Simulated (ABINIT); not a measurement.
# Pb (P-1) in ABINIT: convergence with cutoff

Aim: find how far cutoff must go before the results for Pb settle, at BLYP. This setting moves, with any that are tied to it; all else stays.

Program: ABINIT 10.8.3 (patched build). These are calculated values, not measurements. Logs are shortened: lines on timing, memory, paths and dates and some standing lists are left out, and cuts for length are marked. The log counts tension as positive stress, the text compression.

## Step 1: The cell of the first run

The typed cell holds 2 atoms: a = 3.507 Å, b = 3.507 Å, c = 6.452 Å, α = 106.51°, β = 106.51°, γ = 59.89°.

This isn't the form of Pb at room conditions, which is fcc.

The cell isn't the ideal one: atoms moved at random, drawn with an rms of 0.05 Å.

## Step 2: With cutoff 9 Ha

run.abi reads:

```
pp_dirpath "./"
pseudos "Pb.GGA_PBE-JTH.xml"

acell 3*1.0
rprim
     5.7421346779    -3.3076253549     0.0000000000
     5.7421346779     3.3076253549     0.0000000000
    -3.9976450118     0.0000000000    11.5183056674
ntypat 1
znucl 82
natom 2
typat 1 1
xred
     0.8992000000     0.9126090000     0.7288880000
     0.0934150000     0.0824840000     0.2714710000
chkprim 0
chksymtnons 0
tolsym 1.0e-6

ecut 244.902476 eV
pawecutdg 57.2
pawxcdev 0

kptopt 1
ngkpt 8 8 4
nshiftk 1
shiftk 0.0 0.0 0.0

ixc -106131

nband 18
occopt 3
tsmear 0.1 eV

nstep 100
tolvrs 1.0e-9

iomode 3
prtwf 0
prtden 0
prteig 0
prtebands 0
enunit 1
```

Potentials or basis: JTH PAW PBE v2.0.

Started as:

```console
> abinit run.abi > log 2>&1
```

run.abo:

```text
.Version 10.8.3 of ABINIT
 Symmetries : space group P-1 (#  2); Bravais aP (primitive triclinic)
================================================================================
 Values of the parameters that define the memory need of the present run
     intxc =       0    ionmov =       0      iscf =      17    lmnmax =      18
     lnmax =       6     mgfft =      36  mpssoang =       3    mqgrid =    3922
     natom =       2  nloc_mem =       2    nspden =       1   nspinor =       1
    nsppol =       1      nsym =       2    n1xccc =       1    ntypat =       1
    occopt =       3   xclevel =       2
       mpw =         579          nfft =       11664          nkpt =         132
 PAW method is used; the additional fine FFT grid is defined by:
   mgfftf=        90    nfftf =    207360
================================================================================
================================================================================

--------------------------------------------------------------------------------
------------- Echo of variables that govern the present computation ------------
--------------------------------------------------------------------------------
 -outvars: echo values of preprocessed input variables --------
            acell      1.0000000000E+00  1.0000000000E+00  1.0000000000E+00 Bohr
              amu      2.07200000E+02
          chkprim           0
      chksymtnons           0
             ecut      8.99999999E+00 Hartree
           enunit           1
                       outvar_i_n : Printing only first  50 k-points.
              ixc     -106131
                       outvar_i_n : Printing only first  50 k-points.
         kptrlatt        8    0    0      0    8    0      0    0    4
          kptrlen      4.87692577E+01
            natom           2
            nband          18
            ngfft          18      18      36
          ngfftdg          48      48      90
             nkpt         132
            nstep         100
             nsym           2
           ntypat           1
                       prtocc : prtvol=0, do not print more k-points.
           occopt           3
        pawecutdg      5.72000000E+01 Hartree
         pawxcdev           0
           prtden           0
        prtebands           0
           prteig           0
            prtwf           0
            rprim      5.7421346779E+00 -3.3076253549E+00  0.0000000000E+00
                       5.7421346779E+00  3.3076253549E+00  0.0000000000E+00
                      -3.9976450118E+00  0.0000000000E+00  1.1518305667E+01
          spgroup           2
           tolsym      1.00000000E-06
           tolvrs      1.00000000E-09
           tsmear      3.67493222E-03 Hartree
            typat      1  1
           useylm           1
                       outvars : Printing only first  50 k-points.
           xangst      3.9634398385E+00  2.3470040328E-02  4.4427362601E+00
                      -3.9798857760E-02 -1.9132747470E-02  1.6546767889E+00
            xcart      7.4898158113E+00  4.4351948384E-02  8.3955547813E+00
                      -7.5208941290E-02 -3.6155652754E-02  3.1268859578E+00
             xred      8.9920000000E-01  9.1260900000E-01  7.2888800000E-01
                       9.3415000000E-02  8.2484000000E-02  2.7147100000E-01
            znucl       82.00000

================================================================================

 chkinp: Checking input parameters for consistency.

[... 111 lines left out ...]
 rms dE/dt=  5.5133E-03; max dE/dt=  9.4289E-03; dE/dt below (all hartree)
    1       0.000344607093      0.001471889210     -0.009428922093
    2      -0.000344607093     -0.001471889210      0.009428922093

 cartesian coordinates (angstrom) at end:
    1      3.96343983849644     0.02347004032796     4.44273626013760
    2     -0.03979885776003    -0.01913274746998     1.65467678885619

 cartesian forces (hartree/bohr) at end:
    1     -0.00015817256174    -0.00017040656004     0.00076370645084
    2      0.00015817256174     0.00017040656004    -0.00076370645084
 frms,max,avg= 4.6090653E-04 7.6370645E-04   0.000E+00  0.000E+00  0.000E+00 h/b

 cartesian forces (eV/Angstrom) at end:
    1     -0.00813356014808    -0.00876265763488     0.03927136467361
    2      0.00813356014808     0.00876265763488    -0.03927136467361
 frms,max,avg= 2.3700767E-02 3.9271365E-02   0.000E+00  0.000E+00  0.000E+00 e/A
 length scales=  1.000000000000  1.000000000000  1.000000000000 bohr
              =  0.529177210544  0.529177210544  0.529177210544 angstroms
 Fermi (or HOMO) energy (eV) =   7.08465   Average Vxc (eV)=  -8.52587
 Eigenvalues (   eV  ) for nkpt= 132  k points:
 kpt#   1, nband= 18, wtk=  0.00391, kpt=  0.0000  0.0000  0.0000 (reduced coord)
 -10.01945   -9.91933   -9.91385   -9.90974   -9.90225   -9.86388   -9.75066   -9.72696
  -9.72155   -9.69861   -4.51230   -1.55287    3.11598   13.03196   13.23968   13.27063
  13.33196   13.40799
 prteigrs : prtvol=0 or 1, do not print more k-points.

--- !EnergyTerms
iteration_state     : {dtset: 1, }
comment             : Components of total free energy in Hartree
kinetic             :  1.00034278535864E+01
hartree             :  3.70963458199897E+01
xc                  : -4.89266702712417E+00
Ewald energy        : -9.29808229931640E+01
psp_core            :  3.01354770560550E+00
local_psp           : -1.19136109758487E+02
PAW spherical_terms :  4.47806729262664E+01
internal            : -1.22115605473328E+02
'-kT*entropy'       : -1.62594503058863E-03
total_energy        : -1.22117231418358E+02
total_energy_eV     : -3.32297915141479E+03
...

--- !EnergyTermsDC
iteration_state     : {dtset: 1, }
comment             : '"Double-counting" decomposition of free energy'
band_energy         : -6.64134096811889E+00
Ewald energy        : -9.29808229931640E+01
psp_core            :  3.01354770560550E+00
xc_dc               : -3.67259602802893E+01
PAW spherical_terms :  1.12189683174484E+01
internal            : -1.22115608218518E+02
'-kT*entropy'       : -1.62594503058863E-03
total_energy_dc     : -1.22117234163549E+02
total_energy_dc_eV  : -3.32297922611524E+03
...

--- !EnergyTermsWithPAWCore
iteration_state     : {dtset: 1, }
comment             : 'Components of total free energy, including PAW core contributions'
Total energy        : -4.17660249916245E+04
Total energy DC     : -4.17660249943696E+04
Total energy (eV)   : -1.13651143800639E+06
Total energy DC (eV): -1.13651143808109E+06
...

 Cartesian components of stress tensor (hartree/bohr^3)
  sigma(1 1)=  5.09935093E-04  sigma(3 2)=  4.12857736E-06
  sigma(2 2)=  5.03194367E-04  sigma(3 1)=  5.03071835E-06
  sigma(3 3)=  4.51157260E-04  sigma(2 1)=  1.51664765E-06

-Cartesian components of stress tensor (GPa)         [Pressure= -1.4360E+01 GPa]
- sigma(1 1)=  1.50028084E+01  sigma(3 2)=  1.21466939E-01
- sigma(2 2)=  1.48044894E+01  sigma(3 1)=  1.48008844E-01
- sigma(3 3)=  1.32735049E+01  sigma(2 1)=  4.46213145E-02

== END DATASET(S) ==============================================================
================================================================================

 -outvars: echo values of variables after computation  --------
            acell      1.0000000000E+00  1.0000000000E+00  1.0000000000E+00 Bohr
           etotal     -1.2211723416E+02
            fcart     -1.5817256174E-04 -1.7040656004E-04  7.6370645084E-04
                       1.5817256174E-04  1.7040656004E-04 -7.6370645084E-04
            rprim      5.7421346779E+00 -3.3076253549E+00  0.0000000000E+00
                       5.7421346779E+00  3.3076253549E+00  0.0000000000E+00
                      -3.9976450118E+00  0.0000000000E+00  1.1518305667E+01
           strten      5.0993509289E-04  5.0319436667E-04  4.5115725985E-04
                       4.1285773567E-06  5.0307183494E-06  1.5166476519E-06
           xangst      3.9634398385E+00  2.3470040328E-02  4.4427362601E+00
                      -3.9798857760E-02 -1.9132747470E-02  1.6546767889E+00
             xred      8.9920000000E-01  9.1260900000E-01  7.2888800000E-01
                       9.3415000000E-02  8.2484000000E-02  2.7147100000E-01
 Calculation completed.
```

Run time: 38 s. Hardware: 1 thread of Arm Neoverse V2, shared host; peak memory 0.17 GiB.

What came out:

```yaml
Free_energy: -3322.9792 eV
Largest_force: 0.041 eV/Å
Band_gap_on_the_k_mesh: none (metal or under the smearing width)
Valence_electrons_inside_the_program's_atomic_spheres: Pb 11.40 (radii [1.2714] Å)
```

## Step 3: With cutoff 11 Ha

run.abi: that of step 2 with these lines changed.

```diff
@@ -19,3 +19,3 @@
 
-ecut 244.902476 eV
+ecut 299.325249 eV
 pawecutdg 57.2
```

Potentials or basis: JTH PAW PBE v2.0.

Started as:

```console
> abinit run.abi > log 2>&1
```

Wall time 48 s (1 thread of Arm Neoverse V2, shared host); peak memory 0.19 GiB.

The run converged. Its results:

| Quantity | Value |
| --- | --- |
| Free energy | -3324.5510 eV |
| Largest force | 0.055 eV/Å |
| Band gap on the k mesh | none (metal or under the smearing width) |
| Valence electrons inside the program's atomic spheres | Pb 11.41 (radii [1.2714] Å) |

## Step 4: With cutoff 13 Ha

run.abi: that of step 3 with these lines changed.

```diff
@@ -19,3 +19,3 @@
 
-ecut 299.325249 eV
+ecut 353.748021 eV
 pawecutdg 57.2
```

Started as:

```console
> abinit run.abi > log 2>&1
```

Wall time 66 s (1 thread of Arm Neoverse V2, shared host); peak memory 0.2 GiB.

The run converged. Its results:

| Item | Value |
| --- | --- |
| Free energy | -3324.8368 eV |
| Largest force | 0.056 eV/Å |
| Band gap on the k mesh | none (metal or under the smearing width) |
| Valence electrons inside the program's atomic spheres | Pb 11.41 (radii [1.2714] Å) |

## Step 5: With cutoff 15.5 Ha

run.abi: that of step 4 with these lines changed.

```diff
@@ -19,3 +19,3 @@
 
-ecut 353.748021 eV
+ecut 421.776487 eV
 pawecutdg 57.2
```

Started as:

```console
> abinit run.abi > log 2>&1
```

Run time: 80 s. Hardware: 1 thread of Arm Neoverse V2, shared host; peak memory 0.23 GiB.

Results (log left out):

```
Free energy                                           : -3324.8809 eV
Largest force                                         : 0.056 eV/Å
Band gap on the k mesh                                : none (metal or under the smearing width)
Valence electrons inside the program's atomic spheres : Pb 11.41 (radii [1.2714] Å)
```

## Step 6: With cutoff 18.5 Ha

run.abi: that of step 5 with these lines changed.

```diff
@@ -19,3 +19,3 @@
 
-ecut 421.776487 eV
+ecut 503.410646 eV
 pawecutdg 57.2
```

Potentials or basis: JTH PAW PBE v2.0.

Started as:

```console
> abinit run.abi > log 2>&1
```

It took 1.9 min on 1 thread of Arm Neoverse V2, shared host; peak memory 0.26 GiB.

Results (log left out):

```
Free energy                                           : -3325.0604 eV
Largest force                                         : 0.056 eV/Å
Band gap on the k mesh                                : none (metal or under the smearing width)
Valence electrons inside the program's atomic spheres : Pb 11.41 (radii [1.2714] Å)
```

## Step 7: With cutoff 22 Ha

run.abi: that of step 6 with these lines changed.

```diff
@@ -19,3 +19,3 @@
 
-ecut 503.410646 eV
+ecut 598.650497 eV
 pawecutdg 57.2
```

Started as:

```console
> abinit run.abi > log 2>&1
```

Wall time 2.6 min (1 thread of Arm Neoverse V2, shared host); peak memory 0.29 GiB.

Results (log left out):

```yaml
Free_energy: -3325.1172 eV
Pressure: 4.1 GPa
Largest_force: 0.056 eV/Å
Band_gap_on_the_k_mesh: none (metal or under the smearing width)
Valence_electrons_inside_the_program's_atomic_spheres: Pb 11.41 (radii [1.2714] Å)
```

## Step 8: With cutoff 25.5 Ha

run.abi: that of step 7 with these lines changed.

```diff
@@ -19,3 +19,3 @@
 
-ecut 598.650497 eV
+ecut 693.890349 eV
 pawecutdg 57.2
```

Started as:

```console
> abinit run.abi > log 2>&1
```

Wall time 3.5 min (1 thread of Arm Neoverse V2, shared host); peak memory 0.33 GiB.

The run converged. Its results:

```yaml
Free_energy: -3325.1298 eV
Pressure: 3.8 GPa
Largest_force: 0.056 eV/Å
Band_gap_on_the_k_mesh: none (metal or under the smearing width)
Valence_electrons_inside_the_program's_atomic_spheres: Pb 11.41 (radii [1.2714] Å)
```

## Step 9: With cutoff 29.5 Ha

run.abi: that of step 8 with these lines changed.

```diff
@@ -19,3 +19,3 @@
 
-ecut 693.890349 eV
+ecut 802.735894 eV
 pawecutdg 57.2
```

Potentials or basis: JTH PAW PBE v2.0.

Started as:

```console
> abinit run.abi > log 2>&1
```

Wall time 4.9 min (1 thread of Arm Neoverse V2, shared host); peak memory 0.39 GiB.

It converged, with:

```
Free energy                                           : -3325.1564 eV
Pressure                                              : 3.9 GPa
Largest force                                         : 0.056 eV/Å
Band gap on the k mesh                                : none (metal or under the smearing width)
Valence electrons inside the program's atomic spheres : Pb 11.41 (radii [1.2714] Å)
```

## Step 10: With cutoff 35 Ha

run.abi: that of step 9 with these lines changed.

```diff
@@ -19,3 +19,3 @@
 
-ecut 802.735894 eV
+ecut 952.398519 eV
 pawecutdg 57.2
```

Started as:

```console
> abinit run.abi > log 2>&1
```

Wall time 6.7 min (1 thread of Arm Neoverse V2, shared host); peak memory 0.46 GiB.

It converged, with:

```yaml
Free_energy: -3325.1605 eV
Pressure: 4.0 GPa
Largest_force: 0.056 eV/Å
Band_gap_on_the_k_mesh: none (metal or under the smearing width)
Valence_electrons_inside_the_program's_atomic_spheres: Pb 11.41 (radii [1.2714] Å)
```

## Step 11: Summary

```tsv
cutoff	energy less the tightest run, at zero smearing (meV/atom)	largest force (eV/Å)	SCF cycles	CPU time (s)	peak memory (GiB)
9 Ha	1090.68	0.041	12	38	0.17
11 Ha	304.78	0.055	12	48	0.19
13 Ha	161.87	0.056	12	66	0.2
15.5 Ha	139.79	0.056	12	80	0.23
18.5 Ha	50.03	0.056	12	110	0.26
22 Ha	21.64	0.056	12	160	0.29
25.5 Ha	15.36	0.056	13	210	0.33
29.5 Ha	2.05	0.056	14	290	0.39
35 Ha	0.00	0.056	15	400	0.46
```

Against the tightest run, the largest force stays within 0.005 eV/Å from 11 Ha on. Not settled before the last step: the energy (to 1 meV/atom). The tightest run that finished is the yardstick and may itself not be fully converged.

Caveats: the PAW data sets were made with another functional, which shifts forces and pressure a little.
